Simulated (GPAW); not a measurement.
The system is Sc.

```xyz
2
Lattice="3.3090 0.0000 0.0000 -1.6545 2.8657 0.0000 0.0000 0.0000 5.2733" Properties=species:S:1:pos:R:3 pbc="T T T"
Sc    1.6545    0.9552    3.9550
Sc    0.0000    1.9105    1.3183
```

| Item | Value |
| --- | --- |
| Program | GPAW 26.7.0 |
| Task | relaxation of cell and atoms |
| Functional | PBE |
| Dispersion | D4 |
| Potentials or basis | GPAW PAW data sets (gpaw-data 1.2.1) |
| Cutoff | 600 eV |
| Basis | pw |
| k mesh | 7 × 7 × 4 |
| Occupations | fermi-dirac, width 0.05 eV |
| Spin | no spin polarisation |

At the start: pressure -2.6 GPa; volume 25.00 Å³/atom.

Question: How do energy, volume and symmetry change on relaxing?

Answer: Over 7 steps the energy falls by 14.5 meV/atom and the volume is 23.81 Å³/atom (-4.8 %); space group P6_3/mmc (No. 194, to 0.05 Å).

The path:
```csv
step,energy change (eV),largest force (eV/Å),pressure (GPa),volume (Å³)
1,0.0000,0.0000,-2.57,50.00
2,-0.0079,0.0005,-2.16,49.58
3,-0.0279,0.0004,0.37,47.29
4,-0.0282,0.0010,0.18,47.44
5,-0.0286,0.0000,-0.02,47.61
6,-0.0289,0.0002,-0.11,47.67
7,-0.0290,0.0002,-0.05,47.62
```

Final structure:
```cif
data_structure
_symmetry_space_group_name_H-M 'P 1'
_symmetry_Int_Tables_number 1
_cell_length_a 3.2853
_cell_length_b 3.2853
_cell_length_c 5.0950
_cell_angle_alpha 90.000
_cell_angle_beta 90.000
_cell_angle_gamma 120.000
_cell_volume 47.62
loop_
_atom_site_label
_atom_site_type_symbol
_atom_site_fract_x
_atom_site_fract_y
_atom_site_fract_z
_atom_site_occupancy
Sc1 Sc 0.66667 0.33333 0.74999 1
Sc2 Sc 0.33333 0.66667 0.25001 1
```

Caveat: the real-space grid changes only in steps as the cell moves; pairwise dispersion overbinds metals, which lowers pressure and volume.

Run time: a run of the PBE+D4 cell relaxation behind this (2 atoms in its input) needed 95 s (wall time) on one thread of Arm Neoverse V1. The host was shared with other jobs, which can slow a run.
